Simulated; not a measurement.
# Al$_{2}$O$_{3}$ (R-3c), generalised stacking fault

Method: DFT r2SCAN, scalar-relativistic, plane waves, PAW. The runs took a 500 eV cutoff, a Γ-centred 6×6×3 mesh and Gaussian smearing (0.05 eV). No spin polarisation. Energies are free energies at this smearing, counted from the undisturbed cell; pressure is positive in compression.

Reference structure (relaxed at this level):

```
CELL_PARAMETERS angstrom
-4.75914 0.00000 0.00000
-2.37957 -4.12154 0.00000
-2.37957 -1.37385 8.66327
ATOMIC_POSITIONS crystal
Al 0.07404 0.07404 0.35432
Al 0.57404 0.57404 0.85432
Al 0.17596 0.17596 0.04858
Al 0.67596 0.67596 0.54858
Al 0.42596 0.42596 0.29858
Al 0.92596 0.92596 0.79858
Al 0.32404 0.32404 0.60432
Al 0.82404 0.82404 0.10432
O 0.31861 0.62500 0.70145
O 0.81861 0.12500 0.20145
O 0.93139 0.31861 0.70145
O 0.43139 0.81861 0.20145
O 0.62500 0.93139 0.70145
O 0.12500 0.43139 0.20145
O 0.18139 0.87500 0.95145
O 0.68139 0.37500 0.45145
O 0.56861 0.18139 0.95145
O 0.06861 0.68139 0.45145
O 0.87500 0.56861 0.95145
O 0.37500 0.06861 0.45145
```

The cut lies on the cell's a–b face, a (0 0 1) plane (indices in the standard cell, whose axes needn't be the Cartesian ones shown) of area 19.61 Å², between layers 0.84 Å apart. Vector c is tilted by f times 1·a + 1·b (length 8.243 Å) with the atoms' Cartesian places fixed: one unrelaxed fault a cell.

```
     f  γ (mJ/m²) shear traction, the slope of γ along the slip (GPa) gap on the mesh (eV)
0.0000          0                                                  0.0                  7.14
0.0833       3712                                                111.7                  6.27
0.1667      10932                                                 30.5                  4.79
0.2500       8219                                                -44.9                  5.08
0.3333       7250                                                  0.0                  6.35
0.4167       9165                                                 91.5                  5.08
0.5000      18570                                                 59.2                  4.81
0.5833       9836                                               -182.9                  5.80
0.6667       4097                                                  0.1                  6.25
0.7500       9591                                                173.2                  5.72
0.8333      17238                                                -84.9                  5.24
0.9167       4533                                               -153.0                  6.04
```

Cost: 12 runs of about 9.9 core-minutes in all, on Intel Xeon 6975P-C (Granite Rapids) (shared hosts).